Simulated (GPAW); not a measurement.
# GeSe (Pnma) in GPAW: notebook

The runs below take GeSe through band structure, equation of state, with PBE, BEEF-vdW, C09-vdW.

Program: GPAW 26.7.0. These are calculated values, not measurements. Logs are shortened: lines on timing, memory, paths and dates and some standing lists are left out, and cuts for length are marked. The log counts tension as positive stress, the text compression.

## 1. The crystal as given

Symmetry: Pnma, No. 62, orthorhombic system. Conventional cell: a = 10.790 Å, b = 3.820 Å, c = 4.380 Å, α = 90.00°, β = 90.00°, γ = 90.00°. Se (site symmetry m) has 3 Ge at 2.54 to 2.58 Å as nearest neighbours. Ge (site symmetry m) is surrounded by 3 Se at 2.54 to 2.58 Å.

## 2. Band structure, PBE

Input file run.py:

```python
from ase.dft.bandgap import bandgap
from ase.io import write
from ase.spacegroup import crystal
from ase.units import GPa
from gpaw import GPAW, PW, setup_paths

setup_paths.insert(0, '.')

# Se 4c
# Ge 4c
atoms = crystal(['Se', 'Ge'],
                basis=[[0.148, 0.25, 0.503],
                       [0.879, 0.25, 0.106]],
                spacegroup=62, setting=1,  # Pnma
                cellpar=[10.79, 3.82, 4.38, 90.0, 90.0, 90.0],
                primitive_cell=True)

calc = GPAW(mode=PW(600),
            xc='PBE',
            kpts={'size': (2, 4, 4), 'gamma': True},
            occupations={'name': 'fermi-dirac', 'width': 0.05},
            setups={'Ge': 'jth', 'Se': 'jth'},
            nbands=-17,
            convergence={'density': 1e-05, 'energy': 1e-05},
            maxiter=150,
            txt='gpaw.txt')
atoms.calc = calc
energy = atoms.get_potential_energy()
forces = atoms.get_forces()
stress = atoms.get_stress()
calc.write('gs.gpw')
write('result.traj', atoms)
print(f'Energy: {energy:.6f} eV')
print('Forces (eV/A):')
print(forces.round(4))
print('Stress (GPa):', (stress / GPa).round(3))
print('Fermi level:', round(calc.get_fermi_level(), 4), 'eV')
print(f'Gap: {bandgap(calc)[0]:.4f} eV, direct: {bandgap(calc, direct=True)[0]:.4f} eV')

path = atoms.cell.bandpath('GXSYGZURTZ,YT,UX,SR', npoints=60, eps=1e-4)
bs_calc = calc.fixed_density(kpts=path, symmetry='off', nbands=-41,
                             convergence={'bands': 'CBM+6.0', 'eigenstates': 1e-6}, txt='bands.txt')
bs = bs_calc.band_structure()
bs.write('bs.json')
print(f'Gap on the path: {bandgap(bs_calc)[0]:.4f} eV')
```

Potentials or basis: JTH PAW 2.0, PBE, pw.

Launch:

```
> OMP_NUM_THREADS=1 python run.py
```

gpaw.txt:

```text
__  _  _
 | _ |_)|_||  |
 |__||  | ||/\| - 26.7.0

Input parameters:
  mode=PW(ecut=600.0),
  convergence={'density': 1e-05, 'energy': 1e-05},
  kpts=MonkhorstPack(size=(2, 4, 4), gamma=True),
  maxiter=150,
  nbands=-17,
  occupations=Occupations(name='fermi-dirac', width=0.05),
  setups={'Ge': 'jth', 'Se': 'jth'},
  xc=XC(name='PBE')

Diagonalizing LCAO Hamiltonian
Converting LCAO to pw mode
   .--------------------------.
  /|  Ge                      |
 * |               Se         |
 | |                      Se  |
 | | Se                       |
 | .--------Ge----------------.
 |/                      Ge  /
 *--------------------------*

Atoms  # Å, Bohr magnetons
|   | symbol |        x |        y |        z |    initial magnetic moments |
|---|--------|----------|----------|----------|-----------------------------|
| 0 |     Se | 1.596920 | 0.955000 | 2.203140 | ( 0.0000,  0.0000,  0.0000) |
| 1 |     Se | 3.798080 | 2.865000 | 0.013140 | ( 0.0000,  0.0000,  0.0000) |
| 2 |     Se | 9.193080 | 2.865000 | 2.176860 | ( 0.0000,  0.0000,  0.0000) |
| 3 |     Se | 6.991920 | 0.955000 | 4.366860 | ( 0.0000,  0.0000,  0.0000) |
| 4 |     Ge | 9.484410 | 0.955000 | 0.464280 | ( 0.0000,  0.0000,  0.0000) |
| 5 |     Ge | 6.700590 | 2.865000 | 2.654280 | ( 0.0000,  0.0000,  0.0000) |
| 6 |     Ge | 1.305590 | 2.865000 | 3.915720 | ( 0.0000,  0.0000,  0.0000) |
| 7 |     Ge | 4.089410 | 0.955000 | 1.725720 | ( 0.0000,  0.0000,  0.0000) |

Unit cell  # Å
| periodic |         x |        y |        z |   lengths |    angles |
|----------|-----------|----------|----------|-----------|-----------|
|      yes | 10.790000 | 0.000000 | 0.000000 | 10.790000 | 90.000000 |
|      yes |  0.000000 | 3.820000 | 0.000000 |  3.820000 | 90.000000 |
|      yes |  0.000000 | 0.000000 | 4.380000 |  4.380000 | 90.000000 |

Number of symmetries: 2
Symmetry operations  # r_c * U_cc + t_c -> r_c
|   | kind |            matrix            |
|---|------|------------------------------|
| 0 |  E   |  1, 0, 0,  0, 1, 0,  0, 0, 1 |
| 1 |  i   | -1, 0, 0,  0,-1, 0,  0, 0,-1 |

BZ-sampling:
  Number of BZ points: 32
  Number of IBZ points: 20

  Monkhorst-Pack size: [2, 4, 4]
  Monkhorst-Pack shift: [0.25, 0.125, 0.125]

K-points  # in reciprocal-cell coordinates
|     |                                coordinates |     weight |
|-----|--------------------------------------------|------------|
|   0 | (  0.00000000,   0.00000000,   0.00000000) | 0.03125000 |
|   1 | (  0.00000000,   0.00000000,   0.25000000) | 0.06250000 |
|   2 | (  0.00000000,   0.00000000,   0.50000000) | 0.03125000 |
|   3 | (  0.00000000,   0.25000000,  -0.25000000) | 0.06250000 |
|   4 | (  0.00000000,   0.25000000,   0.00000000) | 0.06250000 |
|   5 | (  0.00000000,   0.25000000,   0.25000000) | 0.06250000 |
|   6 | (  0.00000000,   0.25000000,   0.50000000) | 0.06250000 |
|   7 | (  0.00000000,   0.50000000,   0.00000000) | 0.03125000 |
|   8 | (  0.00000000,   0.50000000,   0.25000000) | 0.06250000 |
|   9 | (  0.00000000,   0.50000000,   0.50000000) | 0.03125000 |
| ... |                                            |            |
|  19 | (  0.50000000,   0.50000000,   0.50000000) | 0.03125000 |

Plane wave coefficients: 6072
Cutoff: 600.0 eV

Spin-components: 1 (collinear spins)
Bands:           57
Projectors:      40
Spin-degeneracy: 2
Datatype:        complex128

Parallelization:
  kpt:    1
  domain: 1
  band:   1

Density:
  Valence electrons: 80.0
  Components: 1
  Grid points: [63 24 25]
  Charge: 0.0  # |e|

Potential:
  Grid points: [63 24 25]

species:
  Se:
    name:    Selenium
    Z:       34.0
    valence: 6
    core:    28
    charge:  0.0  # [|e|]
    compensation charges:
      type: bessel
      rc: 1.06  # [Å]
      lmax: 2
    cutoffs:
      filter: 1.17  # [Å]
      core: 2.70  # [Å]
    projectors
    | kind |    occ | energy [eV] | rcut [Å] |
    |------|--------|-------------|----------|
    |   4s |  2.000 |     -17.287 |    1.170 |
    |    s |        |      20.409 |    1.170 |
    |   4p |  4.000 |      -6.511 |    1.008 |
    |    p |        |      40.817 |    1.008 |

    Using partial waves for Se as LCAO basis

  Ge:
    name:    Germanium
    Z:       32.0
    valence: 14
    core:    18
    charge:  0.0  # [|e|]
    compensation charges:
      type: sinc
      rc: 1.06  # [Å]
      lmax: 2
    cutoffs:
      filter: 1.22  # [Å]
      core: 2.00  # [Å]
    projectors
    | kind |    occ | energy [eV] | rcut [Å] |
    |------|--------|-------------|----------|
    |   4s |  2.000 |     -11.731 |    1.114 |
    |    s |        |      40.817 |    1.114 |
    |   4p |  2.000 |      -3.895 |    1.220 |
    |    p |        |      47.620 |    1.220 |
    |   3d | 10.000 |     -29.311 |    1.012 |
    |    d |        |      40.817 |    1.012 |

    Using partial waves for Ge as LCAO basis

Reference energy: -492939.340834  # eV

eigensolver:
  PPCG
  Converge bands: occupied
  niter=2

density mixing:
  MSR1-Mixer
  Pratt-step length: 0.05
  Maximum mixing coefficient: 0.75
  Old densities: 10
  SVD Regularization: 0.005
  Good broyden scale: 1.0
  Trust region scale: 1.0
  Backstep threshold: 4.0
  History deletion threshold: 6.0
  Fourier metric: weight=20.0, sigma=0.015

occupation numbers:
  Fermi-Dirac:
    width: 0.0500  # eV

poisson solver:
  ecut: 4800.0  # eV

xc functional:
  name: PBE with 2 nearest neighbor stencil

convergence criteria:
- Maximum integral of absolute [dens]ity change: 1e-05 electrons / valence electron
- Maximum [total energy] change in last 3 cyles: 1e-05 eV / valence electron
- Maximum integral of absolute [eigenst]ate change: 4e-08 eV^2 / valence electron
maximum number of iterations: 150

SCF iterations
|iter     | |      energy | eigst |  dens |
|---------|-|-------------|-------|-------|
|iter:   1| |  -33.690154 | +0.41 |       |
|iter:   2| |  -33.729993 | -0.78 | -1.42 |
|iter:   3| |  -33.615325 | -1.47 | -1.46 |
|iter:   4| |  -33.552423 | -1.79 | -1.79 |
|iter:   5| |  -33.545436 | -2.37 | -2.15 |
|iter:   6| |  -33.548250 | -2.76 | -2.59 |
|iter:   7| |  -33.542557 | -3.18 | -2.62 |
|iter:   8| |  -33.542599 | -4.66 | -3.22 |
|iter:   9| |  -33.542604c| -5.61 | -3.87 |
|iter:  10| |  -33.542604c| -6.69 | -4.45 |
|iter:  11| |  -33.542604c| -7.48c| -5.01c|

Converged in 11 steps
Energy contributions relative to reference atoms: (reference = -492939.340834)

Energy contributions:
  Kinetic:          55.530571
  Coulomb:         -54.690868
  Zero:              0.447647
  External:          0.000000
  Xc:              -34.829935
  Entropy:          -0.000040
  Spinorbit:         0.000000
  ----------------------------
  Free energy:     -33.542624
  Extrapolated:    -33.542604

dipole moment: (0.022298, 0.007894, 0.009051)  # |e|*Ang

Fermi level: 4.756
Eigenvalues  # (at kpt = [0.000, 0.000, 0.000])
| band index |      eig [eV] | occ [0-2] |
|------------|---------------|-----------|
|          0 |       -20.073 |     2.000 |
|        ... |               |           |
|         32 |         1.066 |     2.000 |
|         33 |         1.529 |     2.000 |
|         34 |         2.431 |     2.000 |
|         35 |         2.606 |     2.000 |
|         36 |         3.146 |     2.000 |
|         37 |         3.379 |     2.000 |
[... 8 lines left out ...]
|         46 |         7.967 |     0.000 |
|         47 |         8.760 |     0.000 |
|        ... |               |           |
|         56 |        12.210 |     0.000 |

Gap: 0.728 eV
Transition (v -> c):
  (s=0, k=0, n=39, [0.00, 0.00, 0.00]) -> (s=0, k=0, n=40, [0.00, 0.00, 0.00])
No difference between direct/indirect transitions

Forces  # eV/Ang
|        x |        y |        z |
|----------|----------|----------|
| -0.21601 |  0.00000 | -0.01107 |  # Se   0
|  0.21579 | -0.00000 | -0.01096 |  # Se   1
|  0.21601 | -0.00000 |  0.01107 |  # Se   2
| -0.21579 |  0.00000 |  0.01096 |  # Se   3
|  0.15321 | -0.00001 | -0.01846 |  # Ge   4
| -0.15343 | -0.00001 | -0.01838 |  # Ge   5
| -0.15321 |  0.00001 |  0.01846 |  # Ge   6
|  0.15343 |  0.00001 |  0.01838 |  # Ge   7

Stress tensor  # eV/Ang^3
|         x |         y |         z |
|-----------|-----------|-----------|
| -0.027396 |  0.000000 | -0.000000 |
|  0.000000 | -0.024567 |  0.000000 |
| -0.000000 |  0.000000 | -0.014645 |

# Writing to gs.gpw (mode='')
```

Run time: 5.6 min. Hardware: 1 thread of Intel Xeon Platinum 8488C (Sapphire Rapids), shared host; peak memory 0.98 GiB.

Results:

| Quantity | Value |
| --- | --- |
| Free energy | -33.5426 eV |
| Pressure | 3.6 GPa |
| Largest force | 0.216 eV/Å |
| Band gap on the k mesh | 0.73 eV, direct |
| Band gap along the path | 0.67 eV, indirect (least direct gap 0.73 eV) |

Forces on the atoms (eV/Å):
```
Se  -0.216  0.000 -0.011
Se   0.216  0.000 -0.011
Se   0.216  0.000  0.011
Se  -0.216  0.000  0.011
Ge   0.153  0.000 -0.018
Ge  -0.153  0.000 -0.018
Ge  -0.153  0.000  0.018
Ge   0.153  0.000  0.018
```

Stress tensor (GPa, compression positive):
```
4.39 0.00 0.00
0.00 3.94 0.00
0.00 0.00 2.35
```

Levels at the corners of the path, in eV from the valence-band top:
| point | band 36 | band 37 | band 38 | band 39 | band 40 | band 41 | band 42 | band 43 | band 44 | band 45 |
| --- | --- | --- | --- | --- | --- | --- | --- | --- | --- | --- |
| Γ | -1.85 | -1.31 | -1.07 | -0.79 | -0.06 | 0.67 | 2.69 | 2.78 | 2.80 | 3.09 |
| X | -2.00 | -1.45 | -1.45 | -1.19 | -1.19 | 1.18 | 1.18 | 1.25 | 1.25 | 1.77 |
| S | -3.44 | -2.24 | -2.24 | -1.53 | -1.53 | 2.99 | 2.99 | 3.31 | 3.31 | 4.95 |
| Y | -1.38 | -0.98 | -0.98 | -0.36 | -0.36 | 1.37 | 1.37 | 2.12 | 2.12 | 2.13 |
| Γ | -1.85 | -1.31 | -1.07 | -0.79 | -0.06 | 0.67 | 2.69 | 2.78 | 2.80 | 3.09 |
| Z | -2.12 | -1.62 | -1.62 | -0.37 | -0.37 | 2.39 | 2.39 | 2.55 | 2.55 | 3.60 |
| U | -2.31 | -1.57 | -1.57 | -1.57 | -1.57 | 1.52 | 1.52 | 1.52 | 1.52 | 2.07 |
| R | -4.07 | -1.47 | -1.47 | -1.47 | -1.47 | 2.59 | 2.59 | 2.59 | 2.59 | 4.94 |
| T | -1.88 | -0.62 | -0.62 | -0.45 | -0.45 | 1.42 | 1.42 | 2.09 | 2.09 | 2.20 |
| Z | -2.12 | -1.62 | -1.62 | -0.37 | -0.37 | 2.39 | 2.39 | 2.55 | 2.55 | 3.60 |
| Y | -1.38 | -0.98 | -0.98 | -0.36 | -0.36 | 1.37 | 1.37 | 2.12 | 2.12 | 2.13 |
| T | -1.88 | -0.62 | -0.62 | -0.45 | -0.45 | 1.42 | 1.42 | 2.09 | 2.09 | 2.20 |
| U | -2.31 | -1.57 | -1.57 | -1.57 | -1.57 | 1.52 | 1.52 | 1.52 | 1.52 | 2.07 |
| X | -2.00 | -1.45 | -1.45 | -1.19 | -1.19 | 1.18 | 1.18 | 1.25 | 1.25 | 1.77 |
| S | -3.44 | -2.24 | -2.24 | -1.53 | -1.53 | 2.99 | 2.99 | 3.31 | 3.31 | 4.95 |
| R | -4.07 | -1.47 | -1.47 | -1.47 | -1.47 | 2.59 | 2.59 | 2.59 | 2.59 | 4.94 |

Caveat: the k mesh is coarse; the program truncates these outside data sets.

## 3. Equation of state, BEEF-vdW

Input file run.py:

```python
from ase.eos import EquationOfState
from ase.io import Trajectory, read
from ase.units import GPa
from gpaw import GPAW, PW

atoms = read('POSCAR')

traj = Trajectory('eos.traj', 'w')
volumes, energies = [], []
for x in [0.94, 0.96, 0.98, 1.0, 1.02, 1.04, 1.06]:
    a = atoms.copy()
    a.set_cell(atoms.cell * x**(1 / 3), scale_atoms=True)
    calc = GPAW(mode=PW(600),
                xc={'name': 'BEEF-vdW', 'backend': 'libvdwxc'},
                kpts={'size': (2, 4, 4), 'gamma': True},
                occupations={'name': 'fermi-dirac', 'width': 0.05},
                nbands=37,
                convergence={'density': 1e-05, 'energy': 1e-05},
                maxiter=150,
                txt=f'eos-{x:.2f}.txt')
    a.calc = calc
    energies.append(a.get_potential_energy(force_consistent=True))
    volumes.append(a.get_volume())
    calc.write(f'eos-{x:.2f}.gpw')
    traj.write(a)
    print(f'{x:.2f} {volumes[-1]:10.4f} A^3 {energies[-1]:14.6f} eV', flush=True)

v0, e0, B = EquationOfState(volumes, energies, eos='birchmurnaghan').fit()
print(f'V0 = {v0:.4f} A^3, E0 = {e0:.6f} eV, B0 = {B / GPa:.2f} GPa')
```

Input file POSCAR:

```
GeSe
1.0
   10.7900000000      0.0000000000      0.0000000000
    0.0000000000      3.8200000000      0.0000000000
    0.0000000000      0.0000000000      4.3800000000
Se Ge
4 4
Direct
    0.1480000000      0.2500000000      0.5030000000
    0.6480000000      0.2500000000      0.9970000000
    0.3520000000      0.7500000000      0.0030000000
    0.8520000000      0.7500000000      0.4970000000
    0.8790000000      0.2500000000      0.1060000000
    0.3790000000      0.2500000000      0.3940000000
    0.6210000000      0.7500000000      0.6060000000
    0.1210000000      0.7500000000      0.8940000000
```

Potentials or basis: GPAW PAW data sets (gpaw-data 1.2.1), pw.

Launch:

```
> OMP_NUM_THREADS=1 python run.py
```

Wall time 6.5 min (1 thread of Intel Xeon Platinum 8488C (Sapphire Rapids), shared host); peak memory 0.81 GiB.

Results (log left out):

- Equilibrium volume: 24.46 Å³/atom (rough: see the caveat)
- Bulk modulus at fixed shape and positions: 50 GPa (rough)

Energy against volume, from the lowest point:
| volume (Å³/atom) | energy (meV/atom) |
| --- | --- |
| 21.213 | 84.73 |
| 21.664 | 60.00 |
| 22.115 | 40.09 |
| 22.567 | 24.56 |
| 23.018 | 12.90 |
| 23.469 | 4.81 |
| 23.921 | 0.00 |

Caveat: the k mesh is coarse (spacing up to 0.41 Å⁻¹), so the values aren't converged; the minimum lies near or beyond the end of the volumes run; the cell was scaled at fixed shape and fractional positions, which overstates the stiffness of a crystal with free parameters, most of all of layers and chains; the PAW data sets were made with another functional, which shifts forces and pressure a little.

(Continued in part 2 of 2.)
